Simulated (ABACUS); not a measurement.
Crystal: NaCrO2.

```xyz
4
Lattice="1.4954 0.8634 5.2541 -1.4954 0.8634 5.2541 0.0000 -1.7267 5.2541" Properties=species:S:1:pos:R:3 pbc="T T T"
Cr    0.0000    0.0000    0.0000
Na    0.0000    0.0000    7.8812
O     0.0000    0.0000   11.5507
O     0.0000    0.0000    4.2116
```

The cell is a database's computed one.

* Program: ABACUS 3.10.1
* Task: single point
* Functional: PBE
* Potentials or basis: PseudoDojo NC SR 0.4.1 PBE standard
* Cutoff: 1293 eV
* Density cutoff: 5170 eV
* Basis: plane waves
* k mesh: 10 × 10 × 10
* Occupations: fermi-dirac, width 0.05 eV
* Spin: collinear spin, ferromagnetic start
* Starting moments: [3.0, 0.0, 0.0, 0.0] μB

On this cell: pressure 4.2 GPa; largest force 0.062 eV/Å; net moment 3.00 μB per cell; band gap on the k mesh 1.56 eV, indirect (least direct gap 1.79 eV).

The same run follows on a disturbed copy (atoms moved at random, drawn with an rms of 0.05 Å):

```
CELL_PARAMETERS angstrom
1.49540 0.86337 5.25411
-1.49540 0.86337 5.25411
0.00000 -1.72674 5.25411
ATOMIC_POSITIONS crystal
Cr 0.99299 0.99505 0.99989
Na 0.49828 0.48836 0.50265
O 0.71098 0.75124 0.73691
O 0.26489 0.25927 0.26870
```

Question: What does the disturbed cell give?

Answer: The energy moves by +12.1 meV/atom; pressure 3.0 GPa; largest force 1.016 eV/Å; net moment 3.00 μB per cell; band gap on the k mesh 1.49 eV, indirect (least direct gap 1.70 eV).

Forces in eV/Å, atoms in the order of the input:
```
Cr  -0.193 -0.028  0.746
Na  -0.131  0.029  0.045
O    0.513 -0.004 -0.877
O   -0.189  0.003  0.086
```

Stress tensor (GPa, compression positive):
```
3.41 0.31 1.78
0.31 3.30 0.14
1.78 0.14 2.32
```

Caveats: a cell with one magnetic atom can't hold antiferromagnetic order, which such compounds often take.

A k mesh can miss the band edges.

Of two timed runs behind this (PBE single point; inputs of 4 atoms), the shorter took 4 min of wall time and the longer 18 min, on 4 MPI ranks of AMD EPYC 9R14 (Zen 4). Launch command: `OMP_NUM_THREADS=1 mpirun -np 4 abacus > log`. The hosts were shared, so the times are rough.
